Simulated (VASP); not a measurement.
Crystal: NbRh.

```
Rh Nb
1.0
     4.51000    0.00000    0.00000
     0.00000    2.81300    0.00000
     0.00000    0.00000    4.80800
Rh Nb
2 2
Cartesian
  3.3825 1.4065 1.5770
  1.1275 1.4065 3.2310
  3.3825 0.0000 3.9329
  1.1275 0.0000 0.8751
```

| Property | Result |
| --- | --- |
| Program | VASP 6.6.1 |
| Task | relaxation of cell and atoms |
| Functional | PBE |
| Potentials or basis | VASP PAW PBE potentials, release 64 (Rh_sv_GW, Nb_sv_GW) |
| Cutoff | 600 eV |
| k mesh | 5 × 7 × 5 |
| Occupations | fermi-dirac, width 0.05 eV |
| Spin | no spin polarisation |

At the start: pressure 9.6 GPa; volume 15.25 Å³/atom.

Question: How do energy, volume and symmetry change on relaxing?

Answer: Over 12 steps the energy falls by 40.4 meV/atom and the volume is 15.89 Å³/atom (+4.2 %); space group Pmma (No. 51, to 0.05 Å).

The path:
| step | energy change (eV) | largest force (eV/Å) | pressure (GPa) | volume (Å³) |
| --- | --- | --- | --- | --- |
| 1 | 0.0000 | 0.7304 | 9.59 | 61.00 |
| 2 | 0.2120 | 0.4211 | -16.91 | 69.40 |
| 3 | -0.0993 | 0.5177 | -1.72 | 63.88 |
| 4 | -0.0994 | 0.5203 | -1.40 | 63.78 |
| 5 | -0.1364 | 0.2781 | -0.12 | 63.48 |
| 6 | -0.1412 | 0.2072 | 0.58 | 63.34 |
| 7 | -0.1567 | 0.1314 | -0.62 | 63.71 |
| 8 | -0.1592 | 0.0871 | -1.29 | 63.93 |
| 9 | -0.1546 | 0.0512 | 2.62 | 62.89 |
| 10 | -0.1612 | 0.0437 | 0.08 | 63.56 |
| 11 | -0.1612 | 0.0428 | 0.09 | 63.55 |
| 12 | -0.1617 | 0.0141 | 0.06 | 63.57 |

Final structure:
```xyz
4
Lattice="4.5818 0.0000 0.0000 0.0000 2.8331 0.0000 0.0000 0.0000 4.8969" Properties=species:S:1:pos:R:3 pbc="T T T"
Rh    3.4364    1.4166    1.5268
Rh    1.1455    1.4166    3.3701
Nb    3.4364    0.0000    3.9322
Nb    1.1455    0.0000    0.9647
```

The PBE cell relaxation behind this (4 atoms in its input) took 19 min (wall time) on one MPI rank of AMD EPYC 9R45 (Zen 5). Launch command: `mpirun -np 1 vasp_std > vasp.out`. The host was shared, so the time is rough.
